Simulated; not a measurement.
Crystal: Zr.

```
Zr
1.0
    -1.81000    1.81000    1.81000
     1.81000   -1.81000    1.81000
     1.81000    1.81000   -1.81000
Zr
1
Direct
  0.00000 0.00000 0.00000
```

This isn't the form of Zr at room conditions, which is hcp.

A run of the program on this cell left the log below. Logs are shortened: lines on timing, memory, paths and dates and some standing lists are left out, and cuts for length are marked.

```text
Warning: RAYON_NUM_THREADS=2 ignored (pool sized by the plan → 2); use --threads N
Engine: dft, aarch64-unknown-linux-gnu
Pseudopotentials: kind: paw
Pseudopotential: Zr, paw, valence charge 12, recommended cutoff 420 eV (normal), Zr.paw
Functional definition: PBEsol
  exchange = pbesol_x
  correlation = pbesol_c
Crystal: 1 atoms, lattice volume = 23.719 Å³
Basis set: ecut = 420 eV, 459 PW (Γ), exchange–correlation on 48×48×48 points (8 copies of the dense FFT grid, shifted against one another)
Bands: 10, of which v1, the nominal top of the filled ones, is band 6 counted from 1 (5 counted from 0)
Symmetry: 48 space group operations
Space group: Im-3m (ITA 229), of the structure as read, at distance tolerance 2.9e-5 Å
k-points: 35 of 729
Non-local potential: Zr, projectors of the file, l = 0: 3, l = 1: 2, l = 2: 2, l = 3: 2
PAW form: soft (Blöchl's): semilocal exchange-correlation on the pseudo side does not see the compensation charge
PAW frozen core: Zr, regenerated for the run's functional, and the local potential with it (the file was generated under x = pbe(κ = 0.804, μ = 0.2195149727645171), c = pbe(β = 0.06672455060314922))
PAW one-centre angular grid: Zr, 590 points (default); XC on 64 Gauss nodes
Initial density: superposition of atomic densities (neutral atoms: chi_scale 0, normalization atom), corrected by the library's trained network
Initial wavefunctions: pseudopotential atomic-orbital guess
Functional: x = pbesol(κ = 0.804, μ = 0.12345679012345678), c = pbesol(β = 0.046)
SCF iter   1: F=—  HF=-4128.534879 eV  |F-HF|=—  |Δ(HF+E_count)|=         —  Δρ=3.33e-3  dr2=1.61e-3  ethr=1.77e-3  ⟨swp⟩=5.2  Hψ=1970  notcnv=0
preconditioner: auto → none  [metal: Δε(μ)=0.046 eV  Ē_g=4.835 eV  σ=0.050 eV  W_gap=0.23  n_scr=0 (ndim 8)  ℏωp=15.2 eV  f_vac=0.000  D(μ)=2.25/eV (n_scr^D=18)]
SCF iter   2: F=—  HF=-4128.534265 eV  |F-HF|=—  |Δ(HF+E_count)|=   6.13e-4  Δρ=1.47e-3  dr2=2.65e-4  ethr=1.34e-5  ⟨swp⟩=1.2  Hψ=644  notcnv=0
SCF iter   3: F=—  HF=-4128.534283 eV  |F-HF|=—  |Δ(HF+E_count)|=   1.76e-5  Δρ=2.18e-4  dr2=8.78e-6  ethr=2.21e-6  ⟨swp⟩=1.0  Hψ=350  notcnv=0
SCF iter   4: F=—  HF=-4128.534281 eV  |F-HF|=—  |Δ(HF+E_count)|=   1.41e-6  Δρ=3.03e-5  dr2=1.16e-7  ethr=7.32e-8  ⟨swp⟩=2.3  Hψ=472  notcnv=0
SCF iter   5: F=—  HF=-4128.534280 eV  |F-HF|=—  |Δ(HF+E_count)|=   1.38e-6  Δρ=5.62e-6  dr2=2.65e-9  ethr=9.64e-10  ⟨swp⟩=1.6  Hψ=404  notcnv=0
[... 68 lines left out ...]
--- Forces (eV/Å), atoms counted from 1 ---
  atom   1  Zr     0.00000000    -0.00000000     0.00000000
  max |Σ_I F_I| component: 9.24e-33 eV/Å
--- Stress (GPa, compression-positive) ---
       -7.137218       0.000000       0.000000
       -0.000000      -7.137218       0.000000
        0.000000      -0.000000      -7.137218
  P = ⅓ Tr σ = -7.1372 GPa (-71.372 kbar)
--- Band table (eV; the first three rows and the last of 35) ---
  k-point 0: bands = ["-35.1200", "-12.6819", "-12.6819", "-12.6819", "7.9431", "14.4031", "14.4031", "14.4031", "16.8384", "16.8384"]
  k-point 1: bands = ["-35.1036", "-12.7963", "-12.7171", "-12.6826", "8.3475", "14.1430", "14.2928", "14.7989", "16.4970", "16.8408"]
  k-point 2: bands = ["-35.0619", "-13.0773", "-12.8051", "-12.6846", "9.3756", "13.5680", "13.8333", "15.9320", "16.3428", "16.9190"]
  k-point 34: bands = ["-34.8834", "-13.3173", "-13.2963", "-13.2963", "10.9535", "10.9902", "17.9243", "17.9243", "18.6364", "19.9935"]
--- Elastic constants: 2 strain directions × 2 members + reference (group order 48) ---
  dense FFT box of the reference and of every strained cell: 24×24×24
  strains applied: 11, 23; error gains: componentwise 1.00 (the most a stress slope's error grows in a printed constant), spectral 1.73 (1 for all six strains in a standard setting)
  C = ∂σ_k/∂η_j (tension-positive GPa; Voigt order 11 22 33 23 13 12):
        38.219     84.768     84.768      0.000     -0.000     -0.000
        84.768     38.219     84.768     -0.000      0.000      0.000
        84.768     84.768     38.219     -0.000      0.000      0.000
        -0.000      0.000     -0.000     22.170      0.000     -0.000
         0.000      0.000      0.000     -0.000     22.170     -0.000
         0.000     -0.000     -0.000      0.000     -0.000     22.170
  reference stress σ⁰ (GPa):      7.137      7.137      7.137     -0.000     -0.000      0.000
  C* (energy form; C + prestress term) asymmetry max|C*_kj − C*_jk| = 5.684e-14 GPa — a small one proves nothing (zero by symmetry where the batch's group is 432, −43m or m−3m); a large one is finite-difference/SCF noise where every solve meets its electron count
  moduli (Voigt/Reuss/Hill, GPa): K = 69.25/69.25/69.25   G = 3.99/101.25/52.62   E = 125.96   ν = 0.197
  mechanically stable: NO (min eigenvalue of sym C = -46.55 GPa)
  strain η (Voigt 11):  stress-route row diagonal C_11 = 38.22 GPa, energy-path curvature d²(F+E_count+ΔE)/dδ²/Ω₀ = 38.22 GPa
         δ    σ_11 (GPa)             F (eV)   n_scf  n_hpsi   n_pw
    -2.000e-3       7.0597       -4128.5363832       6   11972    473   relax 0 steps, max|allowed force component| 0.00e0 eV/Å
     2.000e-3       7.2125       -4128.5321575       4   11019    473   relax 0 steps, max|allowed force component| 0.00e0 eV/Å
  strain η (Voigt 23):  stress-route row diagonal C_44 = 22.17 GPa, energy-path curvature d²(F+E_count+ΔE)/dδ²/Ω₀ = 18.59 GPa
         δ    σ_23 (GPa)             F (eV)   n_scf  n_hpsi   n_pw
    -2.000e-3      -0.0443       -4128.5342762       6   20794    473   relax 0 steps, max|allowed force component| 0.00e0 eV/Å
     2.000e-3       0.0443       -4128.5342762       4   18460    473   relax 0 steps, max|allowed force component| 0.00e0 eV/Å
```

Q: What input gives this log?

A: Elastic constants with PBEsol, no spin polarisation. The files as run (others can give the same):

input.yaml
```yaml
crystal:
  lattice:
    - [-1.81, 1.81, 1.81]
    - [1.81, -1.81, 1.81]
    - [1.81, 1.81, -1.81]
  atoms:
    - { symbol: Zr, position: [0.0, 0.0, 0.0] }
hamiltonian:
  xc: pbesol
  pseudopotentials: { kind: paw }
kpoints:
  mp_grid: { grid: [9, 9, 9] }
scf:
  occupations: { method: fermi_dirac, width: 0.05 }
output:
  forces: true
  stress: true
elastic:
  mode: relaxed_ion
  stencil: two_point
```

Potentials or basis: built-in PAW.
Launch:
```bash
$ dft run input.yaml --threads 2 --pin off --max-ram 5632MiB --backend cpu --events-out ev --progress --plain --runs-dir out
```

Caveat: the cell is more than 3 GPa from zero pressure, which shifts response properties; the elastic tensor has a negative eigenvalue, so either the cell is unstable as it stands or the mesh is too thin; the PAW data sets come from PBE, with cores solved anew for the run's functional, which leaves a small shift of forces and pressure.

Cost: the PBEsol elastic-constant run behind this took 3.9 s of wall time on 2 threads of Arm Neoverse V1, with a peak memory of 0.32 GiB. The host was shared, and the program was a development build.
